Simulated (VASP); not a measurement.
Write the native input for VASP 6.6.1 that does the following.

* Task: single point
* Functional: PBE
* Potentials or basis: VASP PAW PBE potentials, release 64 (Co, O)
* Cutoff: 520 eV
* k mesh: 11 × 11 × 4
* Occupations: fermi-dirac, width 0.05 eV
* Spin: collinear spin, ferromagnetic start
* Starting moments: [2.0, 0.0, 0.0] μB
* Further INCAR settings: ALGO = Normal; EDIFF = 1e-07; NBANDS = 22

The structure of CoO2 lies in POSCAR:

```
CoO2
1.0
    2.4118435599     -1.3875259353      0.0000000000
    2.4118435599      1.3875259353      0.0000000000
   -1.5885917933      0.0000000000      8.3478301002
Co O
1 2
Direct
    0.0000000000      0.0000000000      0.0000000000
    0.3700637600      0.3700637600      0.1121232400
    0.6299362400      0.6299362400      0.8878767600
```

The cell comes from a database or a generator and needn't be the stable form of this composition.

The input as run:

INCAR

```
SYSTEM = CoO2
PREC     = Accurate       ! precision mode
ENCUT    = 520            ! plane-wave cutoff, eV
EDIFF    = 1E-7           ! SCF threshold, eV
ISMEAR   = -1             ! smearing method
SIGMA    = 0.05           ! smearing width, eV
LREAL    = .False.        ! projectors in reciprocal space
LASPH    = .True.         ! aspherical terms in the spheres
NELM     = 150            ! most SCF steps
ALGO     = Normal         ! electronic algorithm
ISIF     = 2              ! what is computed and relaxed
LWAVE    = .False.        ! write WAVECAR
LCHARG   = .True.         ! write CHGCAR
ISPIN    = 2              ! spin polarisation
MAGMOM   = 2 0 0          ! initial moments
LORBIT   = 11             ! projections on sites
LMAXMIX  = 4              ! l up to which the mixer works
GGA      = PE             ! functional
LELF     = .True.         ! ELF
LVHAR    = .True.       
NBANDS   = 22             ! bands
```

KPOINTS

```
regular mesh
0
Gamma
  11 11 4
  0 0 0
```

Potentials or basis: VASP PAW PBE potentials, release 64 (Co, O).

Launch:

```sh
$ cat potpaw_PBE.64/Co/POTCAR potpaw_PBE.64/O/POTCAR > POTCAR
$ mpirun -np 1 vasp_std > vasp.out
```

Results of the run:

The pressure is 3.3 GPa. The largest force is 0.328 eV/Å and the band gap on the k mesh is none (metal or under the smearing width). The net moment is 1.00 μB per cell and the site moments are Co +0.76; O +0.10 μB. The valence electrons inside the program's atomic spheres are Co 8.52; O 4.95.

Caveat: a cell with one magnetic atom can't hold antiferromagnetic order, which such compounds often take; semilocal functionals often make such compounds metallic where correlation or magnetic order opens a gap, which also shifts bond lengths.

Wall time 2.5 min on 1 thread of Intel(R) Xeon(R) 6975P-C (Granite Rapids) (shared host), peak memory 0.39 GiB.
